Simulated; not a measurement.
NiI2:

```
CELL_PARAMETERS angstrom
1.94600 1.12352 6.54467
-1.94600 1.12352 6.54467
0.00000 -2.24705 6.54467
ATOMIC_POSITIONS crystal
I 0.75000 0.75000 0.75000
I 0.25000 0.25000 0.25000
Ni 0.00000 0.00000 0.00000
```

- Program: an electronic-structure code
- Task: single point
- Functional: PBEsol
- Potentials or basis: built-in PAW
- Cutoff: 420 eV (not typed: the program's choice for these potentials)
- k mesh: 8 × 8 × 8
- Occupations: fermi-dirac, width 0.05 eV
- Spin: collinear spin, ferromagnetic start
- Starting moments: [0.0, 0.0, 1.0] μB

On this cell: pressure -3.5 GPa; largest force 1.026 eV/Å; net moment 1.91 μB per cell; site moments I +0.22; Ni +1.24 μB; band gap on the k mesh none (metal or under the smearing width).

The same run follows on a disturbed copy (atoms moved at random, drawn with an rms of 0.05 Å):

```
I Ni
1.0
     1.94600    1.12352    6.54467
    -1.94600    1.12352    6.54467
     0.00000   -2.24705    6.54467
I Ni
2 1
Direct
  0.75452 0.75215 0.73586
  0.24329 0.25669 0.24939
  0.99030 0.01025 0.99722
```

**Question.** What changes?

**Answer.** The energy (extrapolated to zero smearing) moves by -13.6 meV/atom; pressure -3.1 GPa; largest force 0.925 eV/Å; net moment 1.92 μB per cell; site moments I +0.21, +0.22; Ni +1.23 μB; band gap on the k mesh none (metal or under the smearing width).

Forces in eV/Å, atoms in the order of the input:
```
I   -0.060 -0.048 -0.879
I   -0.015  0.009  0.925
Ni   0.075  0.038 -0.046
```

Stress tensor (GPa, compression positive):
```
-2.43  0.01 -0.11
 0.01 -2.45 -0.13
-0.11 -0.13 -4.45
```

Caveats: semilocal functionals often make such compounds metallic where correlation or magnetic order opens a gap, which also shifts bond lengths; the PAW data sets come from PBE, with cores solved anew for the run's functional, which leaves a small shift of forces and pressure; forces of over 1 eV/Å show positions far from the minimum, so gaps and moduli don't describe the material at rest (some runs).

Run times: of two timed runs behind this (PBEsol single point; inputs of 3 atoms), the shorter took 19 s of wall time and the longer 2.1 min, on one thread of Intel Xeon at 2.3 GHz. Launch command: `dft run input.yaml --threads 1 --pin off --max-ram 3584MiB --backend cpu --events-out ev --progress --plain --runs-dir out`. The hosts were shared, so the times are rough. The program was a development build.
